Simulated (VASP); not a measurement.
# FeO: relaxation of the atoms, by relaxation method

FeO, P1 (no. 1), 6 atoms in the cell. RPBE, relaxation of the atoms; PAW potentials Fe, O (PBE set).

| Relaxation method | Ionic steps | Electronic steps | Largest force left (eV/Å) | Time (s) |
|---|---|---|---|---|
| conjugate gradient, POTIM 0.5 | 12 | 124 | 0.0174 | 201 |
| quasi-Newton, POTIM 0.5 | 8 | 87 | 0.0181 | 139 |
| damped dynamics, POTIM 0.2, SMASS 0.4 | 16 | 151 | 0.0153 | 226 |

Limits: the start was distorted on purpose (atoms moved at random), so the space group given is the start's and not the crystal's.

## Input of the first row

INCAR:
```
SYSTEM = FeO
PREC = Normal ; ENCUT = 500
EDIFF = 1E-6 ; ISMEAR = 1
SIGMA = 0.1 ; LREAL = .FALSE.
LASPH = .TRUE. ; NELM = 100
ALGO = Normal ; LWAVE = .FALSE.
LCHARG = .FALSE. ; ISPIN = 2
MAGMOM = 3 3 3 0 0 0 ; LMAXMIX = 4
GGA = RP ; IBRION = 2
NSW = 150 ; ISIF = 2
EDIFFG = -0.02 ; POTIM = 0.5
KPAR = 8
```

KPOINTS:
```
k-points
0
Gamma
  9 9 3
```

POSCAR:
```
FeO
1.0
    0.0000000000      2.1554000000      2.1554000000
    2.1554000000      0.0000000000      2.1554000000
    6.4662000000      6.4662000000      0.0000000000
Fe O
3 3
Direct
    0.0010020000      0.0047260000      0.0045170000
    0.0307090000     -0.0212550000      0.3288450000
    0.0118690000     -0.0050440000      0.6649840000
    0.4925570000      0.5201230000      0.1655000000
    0.4895100000      0.4900990000      0.4977990000
    0.4743540000      0.5113510000      0.8383550000
```

Commands:
```
cat potpaw_PBE.64/Fe/POTCAR potpaw_PBE.64/O/POTCAR > POTCAR
mpirun -np 8 vasp_std > vasp.out
```

Changes of the last row against the first:
```
- IBRION = 2
- POTIM = 0.5
+ IBRION = 3
+ POTIM = 0.2
+ SMASS = 0.4
```

VASP 6.6.1 took 201 s on 8 cores (Intel Xeon 6975P-C (Granite Rapids)), a shared host.
